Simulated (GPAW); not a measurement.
# NbRh (P4/mmm) in GPAW: further runs

One crystal, NbRh, is run at these levels: PBEsol, PBEsol+D3, PBEsol+D3(BJ), PBEsol+D3(BJ)+ATM, PBEsol+D4; tasks: relaxation of cell and atoms.

All numbers are computed with GPAW 26.7.0; they aren't measurements. Logs are shortened: lines on timing, memory, paths and dates and some standing lists are left out, and cuts for length are marked. The log counts tension as positive stress, the text compression.

**1. Starting point**

The structure is tetragonal, space group P4/mmm (No. 123). The conventional cell has a = 2.842 Å, b = 2.842 Å, c = 3.809 Å, α = 90.00°, β = 90.00°, γ = 90.00°. Around Rh (site symmetry 4/mmm) lie 8 Nb at 2.77 Å and 4 Rh at 2.84 Å. Nb (site symmetry 4/mmm) has 8 Rh at 2.77 Å and 4 Nb at 2.84 Å as nearest neighbours.

**2. Relaxation of cell and atoms, PBEsol**

Input file run.py:

```python
from ase import Atoms
from ase.filters import FrechetCellFilter
from ase.io import write
from ase.optimize import BFGS
from gpaw import GPAW, PW, setup_paths

setup_paths.insert(0, '.')

atoms = Atoms(['Rh', 'Nb'],
              cell=[[2.842, 0.0, 0.0],
                    [0.0, 2.842, 0.0],
                    [0.0, 0.0, 3.809]],
              scaled_positions=[[0.5, 0.5, 0.5],
                                [0.0, 0.0, 0.0]],
              pbc=True)

calc = GPAW(mode=PW(600),
            xc='PBEsol',
            kpts={'size': (8, 8, 6), 'gamma': True},
            occupations={'name': 'fermi-dirac', 'width': 0.05},
            nbands=27,
            convergence={'density': 1e-05, 'forces': 0.0001},
            maxiter=150,
            txt='gpaw.txt')
atoms.calc = calc
opt = BFGS(FrechetCellFilter(atoms), trajectory='relax.traj', logfile='-')
done = opt.run(fmax=0.02, steps=60)
calc.write('gs.gpw')
write('result.traj', atoms)
print('Converged:', done)
print('Cell:', atoms.cell.cellpar().round(4))
print('Volume:', round(atoms.get_volume(), 4))
print(atoms.get_scaled_positions().round(5))
```

Potentials or basis: PAW data sets generated in the run's folder for this functional, pw.

On the command line:

```bash
$ gpaw-setup -f PBEsol Nb Rh
$ OMP_NUM_THREADS=1 python run.py
```

gpaw.txt:

```text
__  _  _
 | _ |_)|_||  |
 |__||  | ||/\| - 26.7.0

Input parameters:
  mode=PW(ecut=600.0),
  convergence={'density': 1e-05, 'forces': 0.0001},
  kpts=MonkhorstPack(size=(8, 8, 6), gamma=True),
  maxiter=150,
  nbands=27,
  occupations=Occupations(name='fermi-dirac', width=0.05),
  xc=XC(name='PBEsol')

Diagonalizing LCAO Hamiltonian
Converting LCAO to pw mode
   .------.
  /|      |
 * |      |
 | | Rh   |
 | |      |
 | .------.
 |/      /
 Nb-----*

Atoms  # Å, Bohr magnetons
|   | symbol |        x |        y |        z |    initial magnetic moments |
|---|--------|----------|----------|----------|-----------------------------|
| 0 |     Rh | 1.421000 | 1.421000 | 1.904500 | ( 0.0000,  0.0000,  0.0000) |
| 1 |     Nb | 0.000000 | 0.000000 | 0.000000 | ( 0.0000,  0.0000,  0.0000) |

Unit cell  # Å
| periodic |        x |        y |        z |  lengths |    angles |
|----------|----------|----------|----------|----------|-----------|
|      yes | 2.842000 | 0.000000 | 0.000000 | 2.842000 | 90.000000 |
|      yes | 0.000000 | 2.842000 | 0.000000 | 2.842000 | 90.000000 |
|      yes | 0.000000 | 0.000000 | 3.809000 | 3.809000 | 90.000000 |

Number of symmetries: 16
Symmetry operations  # r_c * U_cc + t_c -> r_c
|    | kind |            matrix            |
|----|------|------------------------------|
|  0 |  E   |  1, 0, 0,  0, 1, 0,  0, 0, 1 |
|  1 |  σ   |  1, 0, 0,  0, 1, 0,  0, 0,-1 |
|  2 |  σ   |  1, 0, 0,  0,-1, 0,  0, 0, 1 |
|  3 |  C2  |  1, 0, 0,  0,-1, 0,  0, 0,-1 |
|  4 |  σ   |  0, 1, 0,  1, 0, 0,  0, 0, 1 |
|  5 |  C2  |  0, 1, 0,  1, 0, 0,  0, 0,-1 |
|  6 |  C4  |  0, 1, 0, -1, 0, 0,  0, 0, 1 |
|  7 |  S4  |  0, 1, 0, -1, 0, 0,  0, 0,-1 |
|  8 |  C4  |  0,-1, 0,  1, 0, 0,  0, 0, 1 |
|  9 |  S4  |  0,-1, 0,  1, 0, 0,  0, 0,-1 |
| 10 |  σ   |  0,-1, 0, -1, 0, 0,  0, 0, 1 |
| 11 |  C2  |  0,-1, 0, -1, 0, 0,  0, 0,-1 |
| 12 |  σ   | -1, 0, 0,  0, 1, 0,  0, 0, 1 |
| 13 |  C2  | -1, 0, 0,  0, 1, 0,  0, 0,-1 |
| 14 |  C2  | -1, 0, 0,  0,-1, 0,  0, 0, 1 |
| 15 |  i   | -1, 0, 0,  0,-1, 0,  0, 0,-1 |

BZ-sampling:
  Number of BZ points: 384
  Number of IBZ points: 60

  Monkhorst-Pack size: [8, 8, 6]
  Monkhorst-Pack shift: [0.0625, 0.0625, 0.08333333333333333]
[... 161 lines left out ...]
Fermi level: 12.053
Eigenvalues  # (at kpt = [0.000, 0.000, 0.000])
| band index |      eig [eV] | occ [0-2] |
|------------|---------------|-----------|
|          0 |       -42.736 |     2.000 |
|        ... |               |           |
|          6 |       -18.341 |     2.000 |
|          7 |         4.939 |     2.000 |
|          8 |         6.539 |     2.000 |
|          9 |         7.052 |     2.000 |
|         10 |         9.787 |     2.000 |
|         11 |         9.787 |     2.000 |
[... 8 lines left out ...]
|         20 |        24.175 |     0.000 |
|         21 |        26.121 |     0.000 |
|        ... |               |           |
|         26 |        33.529 |     0.000 |

No gap
No difference between direct/indirect transitions

Stress tensor  # eV/Ang^3
|        x |        y |        z |
|----------|----------|----------|
| 0.004707 | 0.000000 | 0.000000 |
| 0.000000 | 0.004707 | 0.000000 |
| 0.000000 | 0.000000 | 0.003499 |

Forces  # eV/Ang
|        x |        y |       z |
|----------|----------|---------|
| -0.00000 | -0.00000 | 0.00000 |  # Rh   0
|  0.00000 |  0.00000 | 0.00000 |  # Nb   1

Interpolating wave functions to new cell
   .------.
  /|      |
 * |      |
 | | Rh   |
 | |      |
 | .------.
 |/      /
 Nb-----*

Atoms  # Å, Bohr magnetons
|   | symbol |        x |        y |        z |    initial magnetic moments |
|---|--------|----------|----------|----------|-----------------------------|
| 0 |     Rh | 1.420265 | 1.420265 | 1.903768 | ( 0.0000,  0.0000,  0.0000) |
| 1 |     Nb | 0.000000 | 0.000000 | 0.000000 | ( 0.0000,  0.0000,  0.0000) |

Unit cell  # Å
| periodic |        x |        y |        z |  lengths |    angles |
|----------|----------|----------|----------|----------|-----------|
|      yes | 2.840531 | 0.000000 | 0.000000 | 2.840531 | 90.000000 |
|      yes | 0.000000 | 2.840531 | 0.000000 | 2.840531 | 90.000000 |
|      yes | 0.000000 | 0.000000 | 3.807536 | 3.807536 | 90.000000 |

Number of symmetries: 16
Symmetry operations  # r_c * U_cc + t_c -> r_c
|    | kind |            matrix            |
|----|------|------------------------------|
|  0 |  E   |  1, 0, 0,  0, 1, 0,  0, 0, 1 |
|  1 |  σ   |  1, 0, 0,  0, 1, 0,  0, 0,-1 |
|  2 |  σ   |  1, 0, 0,  0,-1, 0,  0, 0, 1 |
|  3 |  C2  |  1, 0, 0,  0,-1, 0,  0, 0,-1 |
|  4 |  σ   |  0, 1, 0,  1, 0, 0,  0, 0, 1 |
|  5 |  C2  |  0, 1, 0,  1, 0, 0,  0, 0,-1 |
|  6 |  C4  |  0, 1, 0, -1, 0, 0,  0, 0, 1 |
|  7 |  S4  |  0, 1, 0, -1, 0, 0,  0, 0,-1 |
|  8 |  C4  |  0,-1, 0,  1, 0, 0,  0, 0, 1 |
|  9 |  S4  |  0,-1, 0,  1, 0, 0,  0, 0,-1 |
| 10 |  σ   |  0,-1, 0, -1, 0, 0,  0, 0, 1 |
| 11 |  C2  |  0,-1, 0, -1, 0, 0,  0, 0,-1 |
| 12 |  σ   | -1, 0, 0,  0, 1, 0,  0, 0, 1 |
| 13 |  C2  | -1, 0, 0,  0, 1, 0,  0, 0,-1 |
| 14 |  C2  | -1, 0, 0,  0,-1, 0,  0, 0, 1 |
| 15 |  i   | -1, 0, 0,  0,-1, 0,  0, 0,-1 |

BZ-sampling:
  Number of BZ points: 384
  Number of IBZ points: 60

  Monkhorst-Pack size: [8, 8, 6]
  Monkhorst-Pack shift: [0.0625, 0.0625, 0.08333333333333333]
[... 157 lines left out ...]
Fermi level: 12.075
Eigenvalues  # (at kpt = [0.000, 0.000, 0.000])
| band index |      eig [eV] | occ [0-2] |
|------------|---------------|-----------|
|          0 |       -42.711 |     2.000 |
|        ... |               |           |
|          6 |       -18.314 |     2.000 |
|          7 |         4.956 |     2.000 |
|          8 |         6.552 |     2.000 |
|          9 |         7.065 |     2.000 |
|         10 |         9.806 |     2.000 |
|         11 |         9.806 |     2.000 |
[... 8 lines left out ...]
|         20 |        24.211 |     0.000 |
|         21 |        26.145 |     0.000 |
|        ... |               |           |
|         26 |        33.577 |     0.000 |

No gap
No difference between direct/indirect transitions

Stress tensor  # eV/Ang^3
|        x |        y |        z |
|----------|----------|----------|
| 0.002597 | 0.000000 | 0.000000 |
| 0.000000 | 0.002597 | 0.000000 |
| 0.000000 | 0.000000 | 0.001409 |

Forces  # eV/Ang
|        x |       y |       z |
|----------|---------|---------|
| -0.00000 | 0.00000 | 0.00000 |  # Rh   0
|  0.00000 | 0.00000 | 0.00000 |  # Nb   1

Interpolating wave functions to new cell

           Rh

       Nb

Atoms  # Å, Bohr magnetons
|   | symbol |         x |        y |        z |    initial magnetic moments |
|---|--------|-----------|----------|----------|-----------------------------|
| 0 |     Rh |  1.419413 | 1.419413 | 1.903145 | ( 0.0000,  0.0000,  0.0000) |
| 1 |     Nb | -0.000000 | 0.000000 | 0.000000 | ( 0.0000,  0.0000,  0.0000) |

Unit cell  # Å
| periodic |        x |        y |         z |  lengths |    angles |
|----------|----------|----------|-----------|----------|-----------|
|      yes | 2.838826 | 0.000000 |  0.000000 | 2.838826 | 90.000000 |
|      yes | 0.000000 | 2.838826 | -0.000000 | 2.838826 | 90.000000 |
|      yes | 0.000000 | 0.000000 |  3.806289 | 3.806289 | 90.000000 |

Number of symmetries: 16
Symmetry operations  # r_c * U_cc + t_c -> r_c
|    | kind |            matrix            |
|----|------|------------------------------|
|  0 |  E   |  1, 0, 0,  0, 1, 0,  0, 0, 1 |
|  1 |  σ   |  1, 0, 0,  0, 1, 0,  0, 0,-1 |
|  2 |  σ   |  1, 0, 0,  0,-1, 0,  0, 0, 1 |
|  3 |  C2  |  1, 0, 0,  0,-1, 0,  0, 0,-1 |
|  4 |  σ   |  0, 1, 0,  1, 0, 0,  0, 0, 1 |
|  5 |  C2  |  0, 1, 0,  1, 0, 0,  0, 0,-1 |
|  6 |  C4  |  0, 1, 0, -1, 0, 0,  0, 0, 1 |
|  7 |  S4  |  0, 1, 0, -1, 0, 0,  0, 0,-1 |
|  8 |  C4  |  0,-1, 0,  1, 0, 0,  0, 0, 1 |
|  9 |  S4  |  0,-1, 0,  1, 0, 0,  0, 0,-1 |
| 10 |  σ   |  0,-1, 0, -1, 0, 0,  0, 0, 1 |
| 11 |  C2  |  0,-1, 0, -1, 0, 0,  0, 0,-1 |
| 12 |  σ   | -1, 0, 0,  0, 1, 0,  0, 0, 1 |
| 13 |  C2  | -1, 0, 0,  0, 1, 0,  0, 0,-1 |
| 14 |  C2  | -1, 0, 0,  0,-1, 0,  0, 0, 1 |
| 15 |  i   | -1, 0, 0,  0,-1, 0,  0, 0,-1 |

BZ-sampling:
  Number of BZ points: 384
  Number of IBZ points: 60

  Monkhorst-Pack size: [8, 8, 6]
  Monkhorst-Pack shift: [0.0625, 0.0625, 0.08333333333333333]
[... 157 lines left out ...]
Fermi level: 12.099
Eigenvalues  # (at kpt = [0.000, 0.000, 0.000])
| band index |      eig [eV] | occ [0-2] |
|------------|---------------|-----------|
|          0 |       -42.684 |     2.000 |
|        ... |               |           |
|          6 |       -18.285 |     2.000 |
|          7 |         4.975 |     2.000 |
|          8 |         6.565 |     2.000 |
|          9 |         7.080 |     2.000 |
|         10 |         9.827 |     2.000 |
|         11 |         9.827 |     2.000 |
[... 8 lines left out ...]
|         20 |        24.251 |     0.000 |
|         21 |        26.171 |     0.000 |
|        ... |               |           |
|         26 |        33.630 |     0.000 |

No gap
No difference between direct/indirect transitions

Stress tensor  # eV/Ang^3
|        x |        y |         z |
|----------|----------|-----------|
| 0.000250 | 0.000000 |  0.000000 |
| 0.000000 | 0.000250 |  0.000000 |
| 0.000000 | 0.000000 | -0.000726 |

Forces  # eV/Ang
|       x |       y |       z |
|---------|---------|---------|
| 0.00000 | 0.00000 | 0.00000 |  # Rh   0
| 0.00000 | 0.00000 | 0.00000 |  # Nb   1

# Writing to gs.gpw (mode='')
```

Run time: 79 s. Hardware: 1 thread of Arm Neoverse V2, shared host; peak memory 0.24 GiB.

Results:

```yaml
Free_energy: -20.1245 eV
Relaxed_volume: 15.34 Å³/atom
Relaxed_cell: a = 2.839 Å, b = 2.839 Å, c = 3.806 Å, α = 90.00°, β = 90.00°, γ = 90.00°
Space_group_after_relaxing_to_0.05_Å: P4/mmm (No. 123)
Energy_gained_by_relaxing: 0.1 meV/atom
Ionic_steps: 3
Pressure_after_relaxing: 0.0 GPa
Band_gap_on_the_k_mesh: none (metal or under the smearing width)
```

The path:
```csv
step,energy change (eV),largest force (eV/Å),pressure (GPa),volume (Å³)
1,0.0000,0.0000,-0.69,30.77
2,-0.0001,0.0000,-0.35,30.72
3,-0.0002,0.0000,0.01,30.67
```

Final structure:
```cif
data_structure
_symmetry_space_group_name_H-M 'P 1'
_symmetry_Int_Tables_number 1
_cell_length_a 2.8388
_cell_length_b 2.8388
_cell_length_c 3.8063
_cell_angle_alpha 90.000
_cell_angle_beta 90.000
_cell_angle_gamma 90.000
_cell_volume 30.67
loop_
_atom_site_label
_atom_site_type_symbol
_atom_site_fract_x
_atom_site_fract_y
_atom_site_fract_z
_atom_site_occupancy
Rh1 Rh 0.50000 0.50000 0.50000 1
Nb1 Nb 0.00000 0.00000 0.00000 1
```

Caveat: the real-space grid changes only in steps as the cell moves.

**3. Relaxation of cell and atoms, PBEsol+D3**

Edit run.py of step 2 so:

```diff
@@ -1,2 +1,3 @@
 from ase import Atoms
+from ase.calculators.mixing import SumCalculator
 from ase.filters import FrechetCellFilter
@@ -4,2 +5,3 @@
 from ase.optimize import BFGS
+from dftd3.ase import DFTD3
 from gpaw import GPAW, PW, setup_paths
@@ -24,3 +26,3 @@
             txt='gpaw.txt')
-atoms.calc = calc
+atoms.calc = SumCalculator([calc, DFTD3(method='pbesol', damping='d3zero')])
 opt = BFGS(FrechetCellFilter(atoms), trajectory='relax.traj', logfile='-')
```

Potentials or basis: PAW data sets generated in the run's folder for this functional, pw.

On the command line:

```bash
$ gpaw-setup -f PBEsol Nb Rh
$ OMP_NUM_THREADS=1 python run.py
```

It took 1.8 min on 1 thread of Arm Neoverse V2, shared host; peak memory 0.25 GiB.

Results (log left out):

* Free energy: -21.0781 eV
* Relaxed volume: 14.94 Å³/atom
* Relaxed cell: a = 2.810 Å, b = 2.810 Å, c = 3.784 Å, α = 90.00°, β = 90.00°, γ = 90.00°
* Space group after relaxing (to 0.05 Å): P4/mmm (No. 123)
* Energy gained by relaxing: 10.1 meV/atom
* Ionic steps: 5
* Pressure after relaxing: -0.1 GPa
* Band gap on the k mesh: none (metal or under the smearing width)
* Dispersion energy per atom: -0.485 eV

Stress tensor (GPa, compression positive):
```
-0.15  0.00  0.00
 0.00 -0.15  0.00
 0.00  0.00 -0.03
```

Step by step:
```
step  energy change (eV)  largest force (eV/Å)  pressure (GPa)  volume (Å³)
   1              0.0000                0.0000           -6.93        30.77
   2             -0.0146                0.0000           -3.67        30.33
   3             -0.0201                0.0000            0.15        29.86
   4             -0.0201                0.0000            0.03        29.87
   5             -0.0201                0.0000           -0.11        29.88
```

Final structure:
```cif
data_structure
_symmetry_space_group_name_H-M 'P 1'
_symmetry_Int_Tables_number 1
_cell_length_a 2.8101
_cell_length_b 2.8101
_cell_length_c 3.7840
_cell_angle_alpha 90.000
_cell_angle_beta 90.000
_cell_angle_gamma 90.000
_cell_volume 29.88
loop_
_atom_site_label
_atom_site_type_symbol
_atom_site_fract_x
_atom_site_fract_y
_atom_site_fract_z
_atom_site_occupancy
Rh1 Rh 0.50000 0.50000 0.50000 1
Nb1 Nb 0.00000 0.00000 0.00000 1
```

Levels at points of the mesh, in eV from the Fermi level:
| k point | band 12 | band 13 | band 14 | band 15 | band 16 | band 17 |
| --- | --- | --- | --- | --- | --- | --- |
| (0.00, 0.00, 0.00) | -2.33 | -1.00 | -0.64 | 1.21 | 4.35 | 4.35 |
| (0.00, 0.00, 0.50) | -1.55 | -1.55 | -1.54 | -0.47 | 1.29 | 2.00 |
| (0.50, 0.00, 0.00) | -1.83 | -1.69 | -1.54 | -1.32 | 1.25 | 2.76 |
| (0.50, 0.00, 0.50) | -2.46 | -0.47 | 1.11 | 1.12 | 1.70 | 3.30 |
| (0.50, 0.50, 0.00) | 0.63 | 1.45 | 3.52 | 3.52 | 3.86 | 3.86 |
| (0.50, 0.50, 0.50) | -1.98 | -1.98 | -1.38 | 0.64 | 2.81 | 6.34 |

Caveat: the real-space grid changes only in steps as the cell moves; pairwise dispersion overbinds metals, which lowers pressure and volume.

**4. Relaxation of cell and atoms, PBEsol+D3(BJ)**

Edit run.py of step 3 so:

```diff
@@ -26,3 +26,3 @@
             txt='gpaw.txt')
-atoms.calc = SumCalculator([calc, DFTD3(method='pbesol', damping='d3zero')])
+atoms.calc = SumCalculator([calc, DFTD3(method='pbesol', damping='d3bj')])
 opt = BFGS(FrechetCellFilter(atoms), trajectory='relax.traj', logfile='-')
```

Potentials or basis: PAW data sets generated in the run's folder for this functional, pw.

On the command line:

```bash
$ gpaw-setup -f PBEsol Nb Rh
$ OMP_NUM_THREADS=1 python run.py
```

gpaw.txt:

```text
__  _  _
 | _ |_)|_||  |
 |__||  | ||/\| - 26.7.0

Input parameters:
  mode=PW(ecut=600.0),
  convergence={'density': 1e-05, 'forces': 0.0001},
  kpts=MonkhorstPack(size=(8, 8, 6), gamma=True),
  maxiter=150,
  nbands=27,
  occupations=Occupations(name='fermi-dirac', width=0.05),
  xc=XC(name='PBEsol')

Diagonalizing LCAO Hamiltonian
Converting LCAO to pw mode
   .------.
  /|      |
 * |      |
 | | Rh   |
 | |      |
 | .------.
 |/      /
 Nb-----*

Atoms  # Å, Bohr magnetons
|   | symbol |        x |        y |        z |    initial magnetic moments |
[... 1008 lines left out ...]
|  7 |  S4  |  0, 1, 0, -1, 0, 0,  0, 0,-1 |
|  8 |  C4  |  0,-1, 0,  1, 0, 0,  0, 0, 1 |
[... 216 lines left out ...]
       Nb

Atoms  # Å, Bohr magnetons
|   | symbol |         x |         y |         z |    initial magnetic moments |
|---|--------|-----------|-----------|-----------|-----------------------------|
| 0 |     Rh |  1.403561 |  1.403561 |  1.888319 | ( 0.0000,  0.0000,  0.0000) |
| 1 |     Nb | -0.000000 | -0.000000 | -0.000000 | ( 0.0000,  0.0000,  0.0000) |

Unit cell  # Å
| periodic |         x |        y |         z |  lengths |    angles |
|----------|-----------|----------|-----------|----------|-----------|
|      yes |  2.807122 | 0.000000 | -0.000000 | 2.807122 | 90.000000 |
|      yes | -0.000000 | 2.807122 |  0.000000 | 2.807122 | 90.000000 |
|      yes |  0.000000 | 0.000000 |  3.776637 | 3.776637 | 90.000000 |

Number of symmetries: 16
Symmetry operations  # r_c * U_cc + t_c -> r_c
|    | kind |            matrix            |
|----|------|------------------------------|
|  0 |  E   |  1, 0, 0,  0, 1, 0,  0, 0, 1 |
|  1 |  σ   |  1, 0, 0,  0, 1, 0,  0, 0,-1 |
|  2 |  σ   |  1, 0, 0,  0,-1, 0,  0, 0, 1 |
|  3 |  C2  |  1, 0, 0,  0,-1, 0,  0, 0,-1 |
|  4 |  σ   |  0, 1, 0,  1, 0, 0,  0, 0, 1 |
|  5 |  C2  |  0, 1, 0,  1, 0, 0,  0, 0,-1 |
|  6 |  C4  |  0, 1, 0, -1, 0, 0,  0, 0, 1 |
|  7 |  S4  |  0, 1, 0, -1, 0, 0,  0, 0,-1 |
|  8 |  C4  |  0,-1, 0,  1, 0, 0,  0, 0, 1 |
[... 198 lines left out ...]
Stress tensor  # eV/Ang^3
|         x |         y |         z |
|-----------|-----------|-----------|
| -0.048417 |  0.000000 |  0.000000 |
|  0.000000 | -0.048417 |  0.000000 |
|  0.000000 |  0.000000 | -0.048745 |

Forces  # eV/Ang
|       x |        y |       z |
|---------|----------|---------|
| 0.00000 | -0.00000 | 0.00000 |  # Rh   0
| 0.00000 |  0.00000 | 0.00000 |  # Nb   1

# Writing to gs.gpw (mode='')
```

stdout:

```text
Step          Energy          fmax
BFGS:    0      -21.517130        0.779102
BFGS:    1      -21.536713        0.412316
BFGS:    2      -21.543546        0.064659
BFGS:    3      -21.543568        0.041149
BFGS:    4      -21.543583        0.021335
BFGS:    5      -21.543570        0.009593
Converged: True
Cell: [ 2.8071  2.8071  3.7766 90.     90.     90.    ]
Volume: 29.7597
[[0.5 0.5 0.5]
 [0.  0.  0. ]]
```

Wall time 2 min (1 thread of Arm Neoverse V2, shared host); peak memory 0.29 GiB.

Results:

```
Free energy                            : -21.5510 eV
Relaxed volume                         : 14.88 Å³/atom
Relaxed cell                           : a = 2.807 Å, b = 2.807 Å, c = 3.777 Å, α = 90.00°, β = 90.00°, γ = 90.00°
Space group after relaxing (to 0.05 Å) : P4/mmm (No. 123)
Energy gained by relaxing              : 13.2 meV/atom
Ionic steps                            : 6
Pressure after relaxing                : -0.1 GPa
Band gap on the k mesh                 : none (metal or under the smearing width)
Dispersion energy per atom             : -0.724 eV
```

Step by step:
| step | energy change (eV) | largest force (eV/Å) | pressure (GPa) | volume (Å³) |
| --- | --- | --- | --- | --- |
| 1 | 0.0000 | 0.0000 | -8.05 | 30.77 |
| 2 | -0.0196 | 0.0000 | -4.20 | 30.26 |
| 3 | -0.0264 | 0.0000 | 0.18 | 29.74 |
| 4 | -0.0264 | 0.0000 | 0.01 | 29.75 |
| 5 | -0.0265 | 0.0000 | -0.14 | 29.77 |
| 6 | -0.0264 | 0.0000 | -0.09 | 29.76 |

Final structure:
```yaml
crystal:
  lattice:
    - [2.80712, 0.00000, 0.00000]
    - [0.00000, 2.80712, 0.00000]
    - [0.00000, 0.00000, 3.77664]
  atoms:
    - { symbol: Rh, position: [0.50000, 0.50000, 0.50000] }
    - { symbol: Nb, position: [0.00000, 0.00000, 0.00000] }
```

Levels at points of the mesh, in eV from the Fermi level:
| k point | band 12 | band 13 | band 14 | band 15 | band 16 | band 17 |
| --- | --- | --- | --- | --- | --- | --- |
| (0.00, 0.00, 0.00) | -2.35 | -1.01 | -0.65 | 1.22 | 4.37 | 4.37 |
| (0.00, 0.00, 0.50) | -1.57 | -1.57 | -1.54 | -0.47 | 1.30 | 2.00 |
| (0.50, 0.00, 0.00) | -1.84 | -1.70 | -1.55 | -1.34 | 1.25 | 2.77 |
| (0.50, 0.00, 0.50) | -2.48 | -0.47 | 1.11 | 1.13 | 1.71 | 3.32 |
| (0.50, 0.50, 0.00) | 0.63 | 1.46 | 3.53 | 3.53 | 3.89 | 3.89 |
| (0.50, 0.50, 0.50) | -2.00 | -2.00 | -1.39 | 0.64 | 2.82 | 6.37 |

Caveat: the real-space grid changes only in steps as the cell moves; pairwise dispersion overbinds metals, which lowers pressure and volume.

(Part 1 of 2 ends here.)
